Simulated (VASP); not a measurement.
# BaF2 (Frankdicksonite) (Fm-3m) in VASP: single point with RPBE

Aim: the single point of BaF2 (Frankdicksonite) with RPBE.

Everything below comes from runs of VASP 6.6.1. Logs are shortened: lines on timing, memory, paths and dates and some standing lists are left out, and cuts for length are marked.

## (1) Starting point

The structure is cubic, space group Fm-3m (No. 225). The conventional cell has a = 6.357 Å, b = 6.357 Å, c = 6.357 Å, α = 90.00°, β = 90.00°, γ = 90.00°. Around Ba (site symmetry m-3m) lie 8 F at 2.75 Å. F (site symmetry -43m) is surrounded by 4 Ba at 2.75 Å.

## (2) Single point, RPBE

INCAR

```
SYSTEM = BaF2
ALGO = Normal ; EDIFF = 1E-6
ENCUT = 520 ; GGA = RP
ISIF = 2 ; ISMEAR = 0
LASPH = .True. ; LCHARG = .False.
LREAL = .False. ; LWAVE = .False.
NBANDS = 19 ; NELM = 80
PREC = Accurate ; SIGMA = 0.02
```

KPOINTS

```
k-points
0
Gamma
  6 6 6
  0 0 0
```

POSCAR

```
BaF2
1.0
    0.0000000000      3.1786200106      3.1786200106
    3.1786200106      0.0000000000      3.1786200106
    3.1786200106      3.1786200106      0.0000000000
Ba F
1 2
Direct
    0.0000000000      0.0000000000      0.0000000000
    0.2500000000      0.2500000000      0.2500000000
    0.7500000000      0.7500000000      0.7500000000
```

Potentials or basis: VASP PAW PBE potentials, release 64 (Ba_sv, F).

On the command line:

```sh
$ cat potpaw_PBE.64/Ba_sv/POTCAR potpaw_PBE.64/F/POTCAR > POTCAR
$ mpirun -np 1 vasp_std > vasp.out
```

OUTCAR:

```text
SYSTEM = BaF2
   EDIFF = 1E-6
   ENCUT = 520
   GGA = RP
   ISIF = 2
   ISMEAR = 0
   LASPH = .True.
   LREAL = .False.
   NELM = 80
   PREC = Accurate

 ion  position               nearest neighbor table
   1  0.000  0.000  0.000-   3 2.75   3 2.75   3 2.75   2 2.75   3 2.75   2 2.75   2 2.75   2 2.75

   2  0.250  0.250  0.250-   1 2.75   1 2.75   1 2.75   1 2.75
   3  0.750  0.750  0.750-   1 2.75   1 2.75   1 2.75   1 2.75

  LATTYP: Found a face centered cubic cell.
 ALAT       =     6.3572400212

  Lattice vectors:

 A1 = (   0.0000000000,   3.1786200106,   3.1786200106)
 A2 = (   3.1786200106,   0.0000000000,   3.1786200106)
 A3 = (   3.1786200106,   3.1786200106,   0.0000000000)

Analysis of symmetry for initial positions (statically):
=====================================================================
 Subroutine PRICEL returns:
 Original cell was already a primitive cell.

 Routine SETGRP: Setting up the symmetry group for a
 face centered cubic supercell.

 Subroutine GETGRP returns: Found 48 space group operations
 (whereof 48 operations were pure point group operations)
 out of a pool of 48 trial point group operations.

The static configuration has the point symmetry O_h .

Analysis of symmetry for dynamics (positions and initial velocities):
=====================================================================
 Subroutine PRICEL returns:
 Original cell was already a primitive cell.

 Routine SETGRP: Setting up the symmetry group for a
 face centered cubic supercell.

 Subroutine GETGRP returns: Found 48 space group operations
 (whereof 48 operations were pure point group operations)
 out of a pool of 48 trial point group operations.

The dynamic configuration has the point symmetry O_h .

 Subroutine INISYM returns: Found 48 space group operations
 (whereof 48 operations are pure point group operations),
 and found     1 'primitive' translations

----------------------------------------------------------------------------------------

                                     Primitive cell

  volume of cell :      64.2312

  direct lattice vectors                    reciprocal lattice vectors
     0.000000000  3.178620011  3.178620011    -0.157300967  0.157300967  0.157300967
     3.178620011  0.000000000  3.178620011     0.157300967 -0.157300967  0.157300967
     3.178620011  3.178620011  0.000000000     0.157300967  0.157300967 -0.157300967

  length of vectors
     4.495247529  4.495247529  4.495247529     0.272453266  0.272453266  0.272453266

  position of ions in fractional coordinates (direct lattice)
     0.000000000  0.000000000  0.000000000
     0.250000000  0.250000000  0.250000000
     0.750000000  0.750000000  0.750000000

  ion indices of the primitive-cell ions
   primitive index   ion index
                 1           1
                 2           2
                 3           3

----------------------------------------------------------------------------------------

 KPOINTS: k-points

Automatic generation of k-mesh.
 Grid dimensions read from file:
 generate k-points for:    6    6    6

 Generating k-lattice:

  Cartesian coordinates                     Fractional coordinates (reciprocal lattice)
    -0.026216828  0.026216828  0.026216828     0.166666667  0.000000000  0.000000000
     0.026216828 -0.026216828  0.026216828     0.000000000  0.166666667  0.000000000
     0.026216828  0.026216828 -0.026216828     0.000000000  0.000000000  0.166666667

  Length of vectors
     0.045408878  0.045408878  0.045408878

  Shift w.r.t. Gamma in fractional coordinates (k-lattice)
     0.000000000  0.000000000  0.000000000

 Subroutine IBZKPT returns following result:
 ===========================================

 Found     16 irreducible k-points:

 Following reciprocal coordinates:
            Coordinates               Weight
  0.000000  0.000000  0.000000      1.000000
  0.166667  0.000000  0.000000      8.000000
  0.333333  0.000000  0.000000      8.000000
  0.500000  0.000000  0.000000      4.000000
  0.166667  0.166667  0.000000      6.000000
  0.333333  0.166667  0.000000     24.000000
[... 8 lines left out ...]
 -0.333333  0.333333  0.166667     24.000000
 -0.333333  0.500000  0.166667     12.000000
   k-points           NKPTS =     16   k-points in BZ     NKDIM =     16   number of bands    NBANDS=     19
   number of dos      NEDOS =    301   number of ions     NIONS =      3
   total plane-waves  NPLWV =  46656
   dimension x,y,z NGX =    36 NGY =   36 NGZ =   36
   dimension x,y,z NGXF=    72 NGYF=   72 NGZF=   72
   ions per type =               1   2
   NGX,Y,Z   is equivalent  to a cutoff of  13.31, 13.31, 13.31 a.u.
   NGXF,Y,Z  is equivalent  to a cutoff of  26.63, 26.63, 26.63 a.u.
 SYSTEM =  BaF2
   PREC   = accura    normal or accurate (medium, high low for compatibility)
   ISTART =      0    job   : 0-new  1-cont  2-samecut
   ICHARG =      2    charge: 1-file 2-atom 10-const
   ISPIN  =      1    spin polarized calculation?
   LNONCOLLINEAR =      F non collinear calculations
   LSORBIT =      F    spin-orbit coupling
   LASPH  =      T    aspherical Exc in radial PAW
   ENCUT  =  520.0 eV  38.22 Ry    6.18 a.u.   8.36  8.36  8.36*2*pi/ulx,y,z
   NELM   =     80;   NELMIN=  2; NELMDL= -5     # of ELM steps
   EDIFF  = 0.1E-05   stopping-criterion for ELM
   LREAL  =      F    real-space projection
   EDIFFG = 0.1E-04   stopping-criterion for IOM
   NSW    =      0    number of steps for IOM
   IBRION =     -1    ionic relax: 0-MD 1-quasi-New 2-CG
   NFREE  =      0    steps in history (QN), initial steepest desc. (CG)
   ISIF   =      2    stress and relaxation
   ISYM   =      2    0-nonsym 1-usesym 2-fastsym
   POTIM  = 0.5000    time-step for ionic-motion
   TEBEG  =    0.0;   TEEND  =   0.0 temperature during run
   PSTRESS=    0.0 pullay stress
   NELECT =      24.0000    total number of electrons
   NUPDOWN=      -1.0000    fix difference up-down
   EMIN   =  10.00;   EMAX   =-10.00  energy-range for DOS
   EFERMI =   0.00;   METHOD = LEGACY
   ISMEAR =     0;   SIGMA  =   0.02  broadening in eV -4-tet -1-fermi 0-gaus
   EFERMI_NEDOS =   21; number of points for ismear=-14 and -15
   IALGO  =     38    algorithm
   IMIX   =      4    mixing-type and parameters
     AMIX     =   0.40;   BMIX     =  1.00
     AMIX_MAG =   1.60;   BMIX_MAG =  1.00
  volume/ion in A,a.u.               =      21.41       144.48
  Fermi-wavevector in a.u.,A,eV,Ry     =   1.179134  2.228241 18.916967  1.390358
  Thomas-Fermi vector in A             =   2.315451
   LORBIT       =      0    0 simple, 1 ext, 2 COOP (PROOUT), +10 PAW based schemes
   GGA     = RP    functional components
   LHFCALC =     F    Hartree Fock is set to
   AEXX    =    0.0000 exact exchange contribution
   IVDW    =     0    specifies the selected vdW correction
   LEPSILON=     F    determine dielectric tensor
   LRPA    =     F    only Hartree local field effects (RPA)
 non-spin polarized calculation
 Gauss-broadening in eV      SIGMA  =   0.02
  energy-cutoff  :      520.00
  volume of cell :       64.23
 maximum number of plane-waves:      1759
 NGX is ok and might be reduce to    36
   NGX = 17   NGY = 17   NGZ = 17

 number of electron      24.0000011 magnetization

 Free energy of the ion-electron system (eV)
  ---------------------------------------------------
  ext. energy  EPLUGINS =         0.00000000
  ---------------------------------------------------
  free energy    TOTEN  =       -16.39827965 eV

  energy without entropy =      -16.39827965  energy(sigma->0) =      -16.39827965

 E-fermi :  -1.9751     XC(G=0):  -7.9978

 val. band max:       -2.1593170317   @ k =  -0.1667   0.1667   0.0000
 cond. band min:       4.5657458700   @ k =   0.0000   0.0000   0.0000
 fundamental gap:      6.7250629017
 Fermi energy:        -1.9751015919

 k-point     1 :       0.0000    0.0000    0.0000
  band No.  band energies     occupation
      1     -25.5769      2.00000
      2     -21.1283      2.00000
      3     -21.1056      2.00000
      4     -10.5115      2.00000
      5     -10.5115      2.00000
      6     -10.5115      2.00000
[... 11 lines left out ...]
     18       8.6723      0.00000
     19      13.0565      0.00000

 k-point     2 :       0.1667    0.0000    0.0000
  band No.  band energies     occupation
      1     -25.5454      2.00000
      2     -21.1681      2.00000
      3     -21.1243      2.00000
      4     -10.5437      2.00000
      5     -10.5398      2.00000
      6     -10.5398      2.00000
[... 11 lines left out ...]
     18       8.6998      0.00000
     19      12.0255      0.00000

 k-point     3 :       0.3333    0.0000    0.0000
  band No.  band energies     occupation
      1     -25.4801      2.00000
      2     -21.2489      2.00000
      3     -21.1629      2.00000
      4     -10.6010      2.00000
      5     -10.5948      2.00000
      6     -10.5948      2.00000
[... 11 lines left out ...]
     18       8.7906      0.00000
     19      10.9610      0.00000

 k-point     4 :       0.5000    0.0000    0.0000
  band No.  band energies     occupation
      1     -25.4464      2.00000
      2     -21.2909      2.00000
      3     -21.1820      2.00000
      4     -10.6264      2.00000
      5     -10.6215      2.00000
      6     -10.6215      2.00000
[... 231 lines left out ...]
     18       9.6941      0.00000
     19      11.8734      0.00000

 k-point    15 :      -0.3333    0.3333    0.1667
  band No.  band energies     occupation
      1     -25.4130      2.00000
      2     -21.2800      2.00000
      3     -21.2527      2.00000
      4     -10.7515      2.00000
      5     -10.6013      2.00000
      6     -10.6006      2.00000
[... 11 lines left out ...]
     18      10.7911      0.00000
     19      11.2658      0.00000

 k-point    16 :      -0.3333    0.5000    0.1667
  band No.  band energies     occupation
      1     -25.4017      2.00000
      2     -21.3131      2.00000
      3     -21.2391      2.00000
      4     -10.7905      2.00000
      5     -10.6881      2.00000
      6     -10.4995      2.00000
[... 11 lines left out ...]
     18      11.7139      0.00000
     19      11.9033      0.00000

------------------------ aborting loop because EDIFF is reached ----------------------------------------

  FORCE on cell =-STRESS in cart. coord.  units (eV):
  Direction    XX          YY          ZZ          XY          YZ          ZX
  --------------------------------------------------------------------------------------
  -------------------------------------------------------------------------------------
  Total        0.3114240      0.3114240      0.3114240      0.0000000     -0.0000000      0.0000000
  in kB        7.7681358      7.7681358      7.7681358      0.0000000     -0.0000000      0.0000000
  external PRESSURE =       7.7681358 kB  Pullay stress =       0.0000000 kB

 VOLUME and BASIS-vectors are now :
 -----------------------------------------------------------------------------
  energy-cutoff  :      520.00
  volume of cell :       64.23
      direct lattice vectors                 reciprocal lattice vectors
     0.000000000  3.178620011  3.178620011    -0.157300967  0.157300967  0.157300967
     3.178620011  0.000000000  3.178620011     0.157300967 -0.157300967  0.157300967
     3.178620011  3.178620011  0.000000000     0.157300967  0.157300967 -0.157300967

 POSITION                                       TOTAL-FORCE (eV/Angst)
 -----------------------------------------------------------------------------------
      0.00000      0.00000      0.00000        -0.000000      0.000000     -0.000000
      1.58931      1.58931      1.58931        -0.000000     -0.000000      0.000000
      4.76793      4.76793      4.76793         0.000000     -0.000000     -0.000000
 -----------------------------------------------------------------------------------
    total drift:                                0.000000      0.000000      0.000000

  FREE ENERGIE OF THE ION-ELECTRON SYSTEM (eV)
  ---------------------------------------------------
  free  energy   TOTEN  =       -16.3982796534 eV

  energy  without entropy=      -16.3982796534  energy(sigma->0) =      -16.39827965
```

Wall time 28 s (1 thread of AMD EPYC 7R43 (Zen 3), shared host); peak memory 0.15 GiB.

What came out:

```
Free energy            : -16.3983 eV
Pressure               : 0.8 GPa
Band gap on the k mesh : 6.72 eV, indirect (least direct gap 6.76 eV)
```

Levels at points of the mesh, in eV from the valence-band top:
```csv
k point,band 10,band 11,band 12,band 13,band 14,band 15
"(0.00, 0.00, 0.00)",-0.04,-0.04,-0.04,6.72,8.96,8.96
"(0.50, 0.00, 0.00)",-0.33,-0.16,-0.16,8.78,8.94,8.94
"(0.50, 0.50, 0.00)",-0.26,-0.26,-0.06,7.26,8.70,10.21
```

Caveat: the PAW data sets were made with another functional, which shifts forces and pressure a little; spin-orbit coupling is left out, which moves the levels of the heavy elements.
